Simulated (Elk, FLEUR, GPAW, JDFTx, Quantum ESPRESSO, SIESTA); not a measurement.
# BN: 6 runs at one level of theory

```xyz
2
Lattice="0.0000 1.8130 1.8130 1.8130 0.0000 1.8130 1.8130 1.8130 0.0000" Properties=species:S:1:pos:R:3 pbc="T T T"
N     0.9065    0.9065    0.9065
B     0.0000    0.0000    0.0000
```

The cell is a database's computed one, not the measured one.

Alike in all runs: task equation of state; functional LDA; k mesh 13 × 13 × 13; occupations fermi-dirac, width 0.05 eV; no spin polarisation; no spin-orbit coupling. LDA stands for any of its common fits.

```csv
program and potentials,plane-wave cutoff (eV),notes,equilibrium volume (Å³/atom),bulk modulus (GPa)
"JDFTx, PseudoDojo-SR-LDA-0.4.1-standard with smoothed tails",1143,-,5.74,400.5
"FLEUR, all-electron, FLAPW",-,-,5.74,403.6
"GPAW, the program's PAW data sets (release 1.2.1) made for this functional",800,-,5.74,403.3
"Quantum ESPRESSO, PseudoDojo 0.4.1 SR LDA standard",1143,-,5.74,400.5
"Elk, all-electron APW+lo, large basis",-,-,5.74,402.7
"SIESTA, files PseudoDojo sr-lda-0.4.1-standard, DZP (energy shift 0.003 Ry)",-,atomic basis,5.79,406.0
```

The equilibrium volume spans 5.74 (FLEUR, all-electron, FLAPW) to 5.79 Å³/atom (SIESTA, files PseudoDojo sr-lda-0.4.1-standard, DZP (energy shift 0.003 Ry)), with all-electron results at 5.74. The bulk modulus spans 400.5 (JDFTx, PseudoDojo-SR-LDA-0.4.1-standard with smoothed tails) to 406.0 GPa (SIESTA, files PseudoDojo sr-lda-0.4.1-standard, DZP (energy shift 0.003 Ry)), with all-electron results at 402.7 to 403.6. Rows in atomic bases carry the error of their basis and grid, which can be large.

The functional is the same throughout but for its coding, so the spread measures potentials, basis and numerics; runs on potential files found faulty are left out.

The plane-wave and all-electron runs agree on the equilibrium volume at 5.74 Å³/atom, and their bulk moduli differ only slightly. The high stiffness of zincblende BN comes from its dense network of short, polar covalent sp³ bonds. Boron and nitrogen have no p core, so their compact 2p orbitals overlap strongly, and compression costs much energy.

The SIESTA row breaks the usual link between larger volume and softer lattice, giving both the largest volume and the highest modulus. Since the two plane-wave runs with the same potential family share the smaller volume, the shift probably comes from the limited atomic basis, whose error changes with volume and so alters both the position and the curvature of the energy minimum. It is no sign of stronger bonding. The 400.5 GPa shared by those two runs, just below the all-electron values, suggests a small effect of the potentials.

Agreement between codes doesn't remove the overbinding typical of LDA, which tends to make the volume too small and the lattice too stiff compared with experiment.

Wall times with 2 atoms in the input, where recorded: LDA equation of state in Quantum ESPRESSO, 53 s on one thread. The times give a sense of scale. The hosts were shared, so the times are rough. Quantum ESPRESSO was version 7.5.
